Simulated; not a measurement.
The cell is Y2Ti2S2O5 (I4/mmm) from a database structure; cell and atoms were relaxed with r2SCAN. The symmetry is I4/mmm (No. 139, tetragonal); a = 3.770 Å, c = 22.960 Å in the conventional setting, 14.83 Å³ an atom. Y is surrounded by 4 O at 2.43 Å and 5 S at 2.81–2.97 Å; Ti is surrounded by 5 O at 1.80–1.94 Å and 1 S at 2.90 Å; S is surrounded by 5 Y at 2.81–2.97 Å and 1 Ti at 2.90 Å; O is surrounded by 2 Ti at 1.80 Å; O is surrounded by 2 Ti at 1.94 Å and 2 Y at 2.43 Å.

```
Y Ti S O
1.0
    -1.88501    1.88501   11.47983
     1.88501   -1.88501   11.47983
     1.88501    1.88501  -11.47983
Y Ti S O
2 2 2 5
Cartesian
  0.0000 0.0000 15.2935
  0.0000 0.0000 7.6661
  0.0000 0.0000 21.1615
  0.0000 0.0000 1.7982
  0.0000 0.0000 18.2600
  0.0000 0.0000 4.6996
  0.0000 0.0000 0.0000
  0.0000 1.8850 9.2041
  0.0000 1.8850 2.2757
  1.8850 0.0000 9.2041
  1.8850 0.0000 2.2757
```

The questions ask for values computed with an electronic-structure code on this geometry. No magnetic order and no zero-point or thermal motion.

Given (10×10×10 mesh): r2SCAN gives a direct gap of 1.14 eV at Γ.

Question: How does the gap change from r2SCAN to PBE (10×10×10)?

Answer: PBE gives a direct gap of 0.84 eV at Γ. The gap differs by -0.30 eV from r2SCAN's.

Question: What does DDH-PBE0 give for the gap (6×6×6 mesh)?

Answer: With DDH-PBE0 the gap is 1.89 eV and direct, at Γ. The share of exact exchange is 0.148. The gap differs by +0.75 eV from r2SCAN's.

Question: Order these levels by the gap that they give, smallest first.
A. PBE0
B. HSE06
C. DDH-PBE0
D. LDA
E. PBE
F. r2SCAN

Answer: D (0.67 eV), E (0.84 eV), F (1.14 eV), C (1.89 eV), B (1.96 eV), A (2.68 eV).

Question: How do the levels compare, in gap and in cost?

Answer: r2SCAN covers 27 % of the step from PBE to HSE06, while HSE06 needs about 30 times r2SCAN's cost (on a coarser mesh). All these functionals give a gap of the same kind, direct.

Time and hardware: 10 timed runs behind this (inputs of 11 atoms) took 6.3 s to 7.7 min of wall time each (median 42 s), on 4 threads of AMD EPYC 9R45 (Zen 5). Of these: LDA single point, 6.3 s; PBE band structure, 7.7 s; r2SCAN single point, 12 s; r2SCAN relaxation, 32 s; HSE06 single point, 6 min; PBE0 single point, 6.1 min. Launch command: `dft run input.yaml --threads 4 --pin off --max-ram 7372MiB --backend cpu --events-out ev --progress --plain --runs-dir out`. The times give a sense of scale, and aren't a controlled comparison. The hosts were shared, and the program was a development build.
